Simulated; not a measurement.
SiRu:

```
Ru Si
1.0
     2.91612    0.00000    0.00000
     0.00000    2.91612    0.00000
     0.00000    0.00000    2.91612
Ru Si
1 1
Direct
  0.00000 0.00000 0.00000
  0.50000 0.50000 0.50000
```

The cell comes from a database or a generator and needn't be the stable form of this composition.

| Quantity | Value |
| --- | --- |
| Program | unnamed code |
| Task | single point |
| Functional | PBEsol |
| Potentials or basis | built-in PAW |
| Cutoff | 420 eV (not typed: the program's choice for these potentials) |
| k mesh | 9 × 9 × 9 |
| Occupations | fermi-dirac, width 0.05 eV |
| Spin | no spin polarisation |

On this cell: pressure -1.5 GPa; largest force zero by symmetry; band gap on the k mesh none (metal or under the smearing width).

The same run follows on a disturbed copy (atoms moved at random, drawn with an rms of 0.05 Å):

```xyz
2
Lattice="2.9161 0.0000 0.0000 0.0000 2.9161 0.0000 0.0000 0.0000 2.9161" Properties=species:S:1:pos:R:3 pbc="T T T"
Ru   -0.0197   -0.0371   -0.0219
Si    1.4469    1.4952    1.4865
```

Question: What does the disturbed cell give?

Answer: The energy (extrapolated to zero smearing) moves by +9.9 meV/atom; pressure -0.7 GPa; largest force 0.439 eV/Å; band gap on the k mesh none (metal or under the smearing width).

Forces in eV/Å, atoms in the order of the input:
```
Ru   0.042  0.361  0.246
Si  -0.042 -0.360 -0.246
```

Stress tensor (GPa, compression positive):
```
-0.66  0.17  0.11
 0.17 -0.81  0.97
 0.11  0.97 -0.72
```

Caveats: the PAW data sets come from PBE, with cores solved anew for the run's functional, which leaves a small shift of forces and pressure.

Cost: of two timed runs behind this (PBEsol single point; inputs of 2 atoms), the shorter took 1.1 s of wall time and the longer 13 s, on one thread of Intel Xeon at 2.3 GHz. Launch command: `dft run input.yaml --threads 1 --pin off --max-ram 3584MiB --backend cpu --events-out ev --progress --plain --runs-dir out`. The hosts were shared, and the program was a development build.
